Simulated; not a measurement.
# CaFe2P2 (I4/mmm): single point with PBE

Aim: the single point of CaFe2P2 with PBE.

Program: an electronic-structure code. These are calculated values, not measurements. Logs are shortened: lines on timing, memory, paths and dates and some standing lists are left out, and cuts for length are marked.

### Step 1. The crystal as given

The structure is tetragonal, space group I4/mmm (No. 139). The conventional cell has a = 3.855 Å, b = 3.855 Å, c = 9.985 Å, α = 90.00°, β = 90.00°, γ = 90.00°. Around Fe (site symmetry -4m2) lie 4 P at 2.24 Å. Ca (site symmetry 4/mmm) is surrounded by 8 P at 3.04 Å and 8 Fe at 3.15 Å. P (site symmetry 4mm) has 4 Fe at 2.24 Å as nearest neighbours.

### Step 2. Single point, PBE, collinear spin, ferromagnetic start

input.yaml

```yaml
crystal:
  lattice:
    - [-1.9275, 1.9275, 4.9925]
    - [1.9275, -1.9275, 4.9925]
    - [1.9275, 1.9275, -4.9925]
  atoms:
    - { symbol: Fe, position: [0.25, 0.75, 0.5], spin: 4.5 }
    - { symbol: Fe, position: [0.75, 0.25, 0.5], spin: 4.5 }
    - { symbol: Ca, position: [0.0, 0.0, 0.0] }
    - { symbol: P, position: [0.6357, 0.6357, 0.0] }
    - { symbol: P, position: [0.3643, 0.3643, 0.0] }
hamiltonian:
  xc: pbe
  pseudopotentials: { kind: paw }
magnetization:
  spin_polarized: true
kpoints:
  mp_grid: { grid: [10, 10, 10] }
scf:
  occupations: { method: fermi_dirac, width: 0.05 }
output:
  forces: true
  stress: true
  eigenvalues: true
```

Potentials or basis: built-in PAW.

Run with:

```console
$ dft run input.yaml --threads 2 --pin off --max-ram 5120MiB --backend cpu --events-out ev --progress --plain --runs-dir out
```

Log:

```text
Warning: where an SCF of this run starts from atoms to list the orders of its open shells, Fe (sites 0, 1, from 0) starts with 4.00 μB on its 3d shell, in the place of the 4.50 μB that the deck gives it: its open shells can hold no more by Hund's first rule. To start from spheres of the given moment, type scf.initial_density.shell_occupations: []
Warning: RAYON_NUM_THREADS=2 ignored (pool sized by the plan → 2); use --threads N
basis.fft_grid_basis auto: the FFT boxes are laid along the combinations [[1, 0, 1], [0, 1, 1], [0, 0, 1]] of the cell's own vectors, 3.855, 3.855 and 5.688 Å long. The dense box has 27×27×40 points. Along the cell's own vectors, as sized, it would have 40×40×40, 2.19 times as many. Of the 16 symmetry operations that the crystal satisfies within crystal.symmetry.tolerance (time reversal apart; of a slab, those that keep its plane) the dense box along the cell's own vectors carries 16, and the one as laid loses 12 of those. basis.fft_grid_basis: typed keeps the cell's own vectors: state it where this run's energies or levels are differenced outside the engine with another run's, or held beside a run that keeps those vectors.
Engine: dft, x86_64-unknown-linux-gnu
Pseudopotentials: kind: paw
Pseudopotential: Fe, paw, valence charge 16, recommended cutoff 420 eV (normal), Fe.paw
Pseudopotential: Ca, paw, valence charge 10, recommended cutoff 420 eV (normal), Ca.paw
Pseudopotential: P, paw, valence charge 5, recommended cutoff 420 eV (normal), P.paw
Functional definition: PBE
  parameter kappa = 0.804
  parameter beta = 0.06672455060314922
  exchange = pbe_x(kappa = kappa, mu = beta*pi^2/3)
  correlation = pbe_c(beta = beta)
Crystal: 5 atoms, lattice volume = 74.194 Å³
Basis set: ecut = 420 eV, 1477 PW (Γ), FFT grids on a1+a3, a2+a3, a3, exchange–correlation on 54×54×80 points (8 copies of the dense FFT grid, shifted against one another)
Bands: 37, of which v1, the nominal top of the filled ones, is band 26 counted from 1 (25 counted from 0)
Symmetry: 16 space group operations
Space group: I4/mmm (ITA 139), of the structure as read, at distance tolerance 4.2e-5 Å
Magnetic group: BNS 139.531 (UNI 1191), of the structure as read, at distance tolerance 4.2e-5 Å
k-points: 102 of 1000
Non-local potential: Fe, projectors of the file, l = 0: 3, l = 1: 2, l = 2: 3, l = 3: 1
Non-local potential: Ca, projectors of the file, l = 0: 3, l = 1: 2, l = 2: 2
Non-local potential: P, projectors of the file, l = 0: 2, l = 1: 2, l = 2: 2
PAW form: soft (Blöchl's): semilocal exchange-correlation on the pseudo side does not see the compensation charge
PAW one-centre angular grid: Fe, 590 points (default); XC on 64 Gauss nodes
PAW one-centre angular grid: Ca, 110 points (default); XC on 64 Gauss nodes
PAW one-centre angular grid: P, 110 points (default); XC on 64 Gauss nodes
Initial density: superposition of atomic densities (chi_scale 0.1, normalization cell, long waves kept (reshape's long-wave potential 0.01 eV rms))
Starting moments: Σ|m| = 9 μB on 2 of 5 sites
Initial wavefunctions: pseudopotential atomic-orbital guess
Functional: x = pbe(κ = 0.804, μ = 0.2195149727645171), c = pbe(β = 0.06672455060314922)
SCF iter   1: F=—  HF=-12295.876513 eV  |F-HF|=—  |Δ(HF+E_count)|=         —  Δρ=2.19e-1 (↑2.19e-1 ↓1.29e-1)  dr2=7.89e0  dr2_m=2.00e1  M=1.799 μB ∫|m|=2.574 μB  β_m=0.30  ethr=3.10e-3  ⟨swp⟩=9.3  Hψ=38932  notcnv=0
Mixer restart at iter 1: flushing history
preconditioner: auto → Kerker (q_TF=auto, 2.571 Å⁻¹)  [metal: Δε(μ)=0.004 eV  Ē_g=10.637 eV  σ=0.050 eV  W_gap=0.02  n_scr=24 (ndim 8)  ℏωp=25.1 eV  f_vac=0.000  D(μ)=5.45/eV (n_scr^D=60)]
spin=Collinear: Kerker preconditioning applied to the charge; magnetization (m = ρ↑ − ρ↓) channel mixes plain (no charge-response kernel on spin).
SCF iter   2: F=—  HF=-12291.301024 eV  |F-HF|=—  |Δ(HF+E_count)|=    4.58e0  Δρ=9.36e-2 (↑9.11e-2 ↓9.36e-2)  dr2=9.35e-1  dr2_m=5.64e0  M=2.748 μB ∫|m|=3.313 μB  β_m=0.43  ethr=3.10e-3  ⟨swp⟩=2.8  Hψ=15294  notcnv=0  defer=334
SCF iter   3: F=—  HF=-12293.572978 eV  |F-HF|=—  |Δ(HF+E_count)|=    2.27e0  Δρ=1.14e-1 (↑1.14e-1 ↓1.00e-1)  dr2=4.75e-1  dr2_m=7.70e0  M=0.837 μB ∫|m|=1.364 μB  β_m=0.72  ethr=1.80e-3  ⟨swp⟩=3.5  Hψ=16271  notcnv=0  defer=354
SCF iter   4: F=-12290.719121 eV  HF=-12292.467814 eV  |F-HF|=1.75e0  |Δ(HF+E_count)|=    1.11e0  Δρ=9.73e-2 (↑3.48e-2 ↓9.73e-2)  dr2=2.49e0  dr2_m=2.73e0  M=0.453 μB ∫|m|=0.681 μB  β_m=0.61  ethr=9.13e-4  ⟨swp⟩=3.6  Hψ=18650  notcnv=0  defer=388
SCF iter   5: F=-12292.501630 eV  HF=-12293.831277 eV  |F-HF|=1.33e0  |Δ(HF+E_count)|=    1.36e0  Δρ=4.39e-2 (↑4.39e-2 ↓9.37e-3)  dr2=1.03e0  dr2_m=2.85e-1  M=0.169 μB ∫|m|=0.303 μB  β_m=0.62  ethr=9.13e-4  ⟨swp⟩=4.0  Hψ=20141  notcnv=0  defer=389
SCF iter   6: F=-12293.414705 eV  HF=-12293.468371 eV  |F-HF|=5.37e-2  |Δ(HF+E_count)|=   3.63e-1  Δρ=2.31e-2 (↑1.69e-2 ↓2.31e-2)  dr2=5.75e-2  dr2_m=2.45e-1  M=-0.093 μB ∫|m|=0.190 μB  β_m=0.72  ethr=9.13e-4  ⟨swp⟩=2.6  Hψ=14502  notcnv=0  defer=387
SCF iter   7: F=-12293.427890 eV  HF=-12293.456088 eV  |F-HF|=2.82e-2  |Δ(HF+E_count)|=   1.23e-2  Δρ=6.74e-3 (↑6.74e-3 ↓1.69e-3)  dr2=4.28e-2  dr2_m=9.97e-3  M=-0.010 μB ∫|m|=0.036 μB  β_m=0.86  ethr=1.11e-4  ⟨swp⟩=2.2  Hψ=12315  notcnv=0  defer=387
SCF iter   8: F=-12293.447042 eV  HF=-12293.458480 eV  |F-HF|=1.14e-2  |Δ(HF+E_count)|=   2.39e-3  Δρ=6.37e-3 (↑4.72e-3 ↓6.37e-3)  dr2=1.14e-2  dr2_m=2.03e-2  M=0.034 μB ∫|m|=0.069 μB  β_m=0.83  ethr=8.23e-5  ⟨swp⟩=1.5  Hψ=10089  notcnv=0  defer=384
SCF iter   9: F=-12293.454352 eV  HF=-12293.456568 eV  |F-HF|=2.22e-3  |Δ(HF+E_count)|=   1.91e-3  Δρ=4.98e-3 (↑4.98e-3 ↓4.48e-3)  dr2=1.32e-3  dr2_m=1.49e-2  M=0.029 μB ∫|m|=0.059 μB  β_m=0.91  ethr=2.19e-5  ⟨swp⟩=1.7  Hψ=9348  notcnv=0  defer=387
SCF iter  10: F=-12293.455004 eV  HF=-12293.455471 eV  |F-HF|=4.68e-4  |Δ(HF+E_count)|=   1.10e-3  Δρ=2.48e-3 (↑2.34e-3 ↓2.48e-3)  dr2=2.63e-4  dr2_m=3.86e-3  M=0.015 μB ∫|m|=0.030 μB  β_m=0.95  ethr=2.53e-6  ⟨swp⟩=2.0  Hψ=9498  notcnv=0  defer=387
SCF iter  11: F=-12293.455199 eV  HF=-12293.455209 eV  |F-HF|=9.42e-6  |Δ(HF+E_count)|=   2.63e-4  Δρ=2.50e-4 (↑1.60e-4 ↓2.50e-4)  dr2=1.08e-5  dr2_m=2.79e-5  M=0.001 μB ∫|m|=0.003 μB  β_m=0.98  ethr=5.06e-7  ⟨swp⟩=2.4  Hψ=11955  notcnv=0  defer=387
SCF iter  12: F=-12293.455207 eV  HF=-12293.455207 eV  |F-HF|=6.27e-8  |Δ(HF+E_count)|=   1.82e-6  Δρ=1.74e-5 (↑1.74e-5 ↓9.92e-6)  dr2=2.87e-7  dr2_m=6.84e-8  M=0.000 μB ∫|m|=0.000 μB  β_m=0.99  ethr=2.07e-8  ⟨swp⟩=2.3  Hψ=10818  notcnv=0  defer=388
SCF iter  13: F=-12293.455207 eV  HF=-12293.455207 eV  |F-HF|=1.05e-9  |Δ(HF+E_count)|=   1.37e-8  Δρ=4.24e-6 (↑4.24e-6 ↓2.93e-6)  dr2=1.60e-8  dr2_m=4.40e-9  M=0.000 μB ∫|m|=0.000 μB  β_m=0.99  ethr=5.51e-10  ⟨swp⟩=2.3  Hψ=10254  notcnv=0  defer=388
SCF iter  14: F=-12293.455207 eV  HF=-12293.455207 eV  |F-HF|=5.94e-9  |Δ(HF+E_count)|=   4.00e-9  Δρ=2.00e-6 (↑2.00e-6 ↓1.24e-6)  dr2=6.20e-9  dr2_m=1.22e-10  M=-0.000 μB ∫|m|=0.000 μB  β_m=0.96  ethr=3.08e-11  ⟨swp⟩=2.0  Hψ=11051  notcnv=0  defer=388
SCF iter  15: F=-12293.455207 eV  HF=-12293.455207 eV  |F-HF|=9.30e-10  |Δ(HF+E_count)|=  8.88e-10  Δρ=5.86e-7 (↑5.25e-7 ↓5.86e-7)  dr2=1.03e-9  dr2_m=1.11e-12  M=-0.000 μB ∫|m|=0.000 μB  ethr=1.19e-11  ⟨swp⟩=9.2  Hψ=29702  notcnv=0
SCF 1 converged in 15 iterations: F = -12293.455207 eV  dr2 = 1.03e-9
at 1 of the mixer's solves, the last at iteration 3, it left a direction of its history that read negative out of its fit and stepped the other way along it
WARN: the starting moments were not kept: the SCF closed with an absolute magnetisation of 1.9e-6 μB, where they sum to 9 μB in size (2 sites). That is at most 0.1 of that sum. Measured as dr2_m measures the in/out step, that magnetisation stands 1.3e-12 eV from none, at or under the dr2_threshold of 1.0e-7 eV: it is no larger than a step whose dr2_m would equal this threshold. The system may hold no moment; this SCF shows only that its start led to no more than that. To try another start: raise the starting moments (crystal.atoms[].spin, magnetization.per_species, magnetization.initial_magnetization, or on a non-collinear deck that types none of these the spinor_matrix: blocks that start its atoms; where the total moment is fixed, keep their sum and leave initial_magnetization as it is; typed ones take the place of any that the run laid by itself, positive ones on a crystal's lanthanoids without a Hubbard term where scf.initial_density.shell_occupations: [] is typed) or, if the notice of its spin-set hold's release reads "site moments contracting" or "site moments show no strong build", lengthen the hold (scf.mixing.spin_hold: { on: { confirm: 4 } }). Each may lead to a state that holds a moment. A second SCF, from the converged charge density, with the starting moments and any scf.initial_density.shell_occupations laid on it anew, would have followed, and was not run: the deck does not ask for one (magnetization.retry_lost_moments is false, the default). To let it run, set magnetization.retry_lost_moments: true and run the deck again, where that key's refused combinations let it; where memory then withholds it, that run's warning says so.
SCF converged after 15 iterations
Magnetization: -0.0000 μB (26.0000 up, 26.0000 down)
Absolute magnetization: 0.0000 μB (∫|ρ↑−ρ↓|, with the PAW one-centre terms)
Spin contamination: 0.0000 ħ² per cell (⟨S²⟩ above its minimum at these occupations)
Per-site moments (μB) at R_I (Å): [(-5.693842815713435e-7, 0.9240173876791413), (-5.693842812722122e-7, 0.9240173876791413), (9.799944823020881e-8, 1.255684236508838), (7.769705018240012e-8, 0.9240173876791413), (7.769705024142835e-8, 0.9240173876791415)]
Free energy (F): -12293.455207 eV
Harris-Foulkes:  -12293.455207 eV  (|F-HF|=9.30e-10)
Internal energy: -12293.435597 eV  (E = F + TS)
E sigma→0 (E₀):  -12293.445402 eV
Entropy (-TS):   -0.019610 eV (-3.922 meV/atom)
Fermi energy:    13.010875 eV
--- Per-component energies (eV) ---
  E_band       = -621.975431
  E_kinetic    = 1137.788897
  E_local      = -6931.384265  (includes V_loc(G=0)·N_el)
  E_nonlocal   = 559.615085
  E_hartree    = 2945.165241
  E_xc         = -502.021898
  E_vxc        = -604.562899  (∫ρ·V_xc dr)
  E_paw        = -4726.956692  (= ΣΔE_a)
  E_vpaw       = -673.767669  (= ΣTr[D̂ρ^β])
  E_aug_tail   = 0.001717  (compensation charges beyond the density's cutoff)
  E_ewald      = -4775.643682
  E_smearing   = -0.019610  (= −TS)
  E_closure    = -0.000000  (closes the sum)
  Σ components = -12293.455207   (vs F -12293.455207, Δ=0.00e0)
--- Forces (eV/Å), atoms counted from 1 ---
  atom   1  Fe     0.00000000    -0.00000000     0.00000000
  atom   2  Fe     0.00000000     0.00000000     0.00000000
  atom   3  Ca    -0.00000000     0.00000000    -0.00000000
  atom   4  P      0.00000000    -0.00000000     0.85650431
  atom   5  P      0.00000000     0.00000000    -0.85650431
  max |Σ_I F_I| component: 3.33e-16 eV/Å
--- Stress (GPa, compression-positive) ---
       -4.763206       0.000000       0.000000
        0.000000      -4.763206      -0.000000
        0.000000       0.000000      -5.305148
  P = ⅓ Tr σ = -4.9439 GPa (-49.439 kbar)
--- Band table (eV; the first three rows and the last of 204) ---
  k-point 0 ↑: bands = ["-73.6285", "-73.6091", "-39.8353", "-39.8353", "-39.7367", "-39.7367", "-39.6136", "-39.5909", "-27.4974", "-8.5568", "-8.5568", "-8.5334", "0.0383", "2.9452", "6.6214", "9.0188", "9.0188", "9.4233", "9.9087", "9.9087", "10.2879", "12.2202", "12.2303", "12.7302", "12.8621", "12.8621", "13.6408", "13.8205", "15.0634", "15.0634", "16.6813", "17.2078", "17.8291", "17.9038", "18.0956", "18.5977", "18.5977"]
  k-point 1 ↑: bands = ["-73.6276", "-73.6100", "-39.8366", "-39.8250", "-39.7475", "-39.7358", "-39.6125", "-39.5920", "-27.4960", "-8.5706", "-8.5662", "-8.5302", "0.1900", "2.9339", "6.7605", "8.7256", "9.0271", "9.5187", "9.5451", "9.9531", "10.3957", "12.1703", "12.2041", "12.5930", "12.7232", "12.7232", "13.5336", "13.7576", "14.5368", "15.6677", "16.9557", "17.3462", "17.6388", "18.2556", "18.2584", "18.4867", "18.7968"]
  k-point 2 ↑: bands = ["-73.6252", "-73.6125", "-39.8399", "-39.7980", "-39.7755", "-39.7333", "-39.6096", "-39.5947", "-27.4925", "-8.6023", "-8.5906", "-8.5221", "0.5929", "2.9165", "7.0259", "8.2570", "8.7385", "9.0462", "9.7793", "10.0235", "10.5915", "12.0320", "12.0445", "12.3335", "12.4094", "12.4831", "13.1564", "13.8907", "14.0439", "16.7818", "16.8499", "17.1571", "17.2702", "17.9053", "18.4662", "18.5689", "20.2114"]
  k-point 101 ↓: bands = ["-73.6285", "-73.6091", "-39.8353", "-39.8353", "-39.7367", "-39.7367", "-39.6136", "-39.5909", "-27.4970", "-8.5565", "-8.5565", "-8.5501", "1.0737", "1.3016", "7.4275", "9.1890", "9.1890", "9.5793", "9.5793", "9.7943", "10.3153", "11.4898", "12.7726", "13.0187", "13.0187", "13.0634", "13.6408", "14.5763", "15.0271", "16.1909", "16.1909", "16.7531", "17.0262", "17.8583", "17.9898", "17.9898", "18.7164"]
```

It took 35 s on 2 threads of Intel Xeon at 2.70GHz, shared host; peak memory 0.69 GiB.

What came out:

```
Free energy            : -12293.4552 eV
Pressure               : -4.9 GPa
Largest force          : 0.857 eV/Å
Band gap on the k mesh : none (metal or under the smearing width)
Net moment             : 0.00 μB per cell
Absolute moment        : 0.00 μB per cell
```

Forces on the atoms (eV/Å):
```
Fe   0.000  0.000  0.000
Fe   0.000  0.000  0.000
Ca   0.000  0.000  0.000
P    0.000  0.000  0.857
P    0.000  0.000 -0.857
```

Stress tensor (GPa, compression positive):
```
-4.76  0.00  0.00
 0.00 -4.76  0.00
 0.00  0.00 -5.31
```

Levels at points of the mesh, in eV from the Fermi level:
Spin up:
```csv
k point,band 22,band 23,band 24,band 25,band 26,band 27,band 28,band 29,band 30,band 31
"(0.00, 0.00, 0.00)",-0.79,-0.78,-0.28,-0.15,-0.15,0.63,0.81,2.05,2.05,3.67
"(0.00, 0.00, -0.50)",-1.92,-1.64,-0.90,-0.71,-0.50,-0.48,0.50,0.80,0.93,4.54
"(0.00, -0.50, 0.00)",-1.46,-1.35,-1.34,-0.89,-0.54,0.78,1.48,1.66,2.32,3.68
"(-0.50, -0.50, -0.50)",-1.52,-0.24,0.01,0.01,0.05,0.63,1.57,2.02,3.18,3.18
```
Spin down:
```
              k point  band 24  band 25  band 26  band 27  band 28  band 29
   (0.00, 0.00, 0.00)    -0.28    -0.15    -0.15     0.63     0.81     2.05
  (0.00, 0.00, -0.50)    -0.90    -0.71    -0.50    -0.48     0.50     0.80
  (0.00, -0.50, 0.00)    -1.34    -0.89    -0.54     0.78     1.48     1.66
(-0.50, -0.50, -0.50)     0.01     0.01     0.05     0.63     1.57     2.02
```

Caveat: the starting moments collapsed, and a magnetic state may lie lower; the starting moments weren't kept.
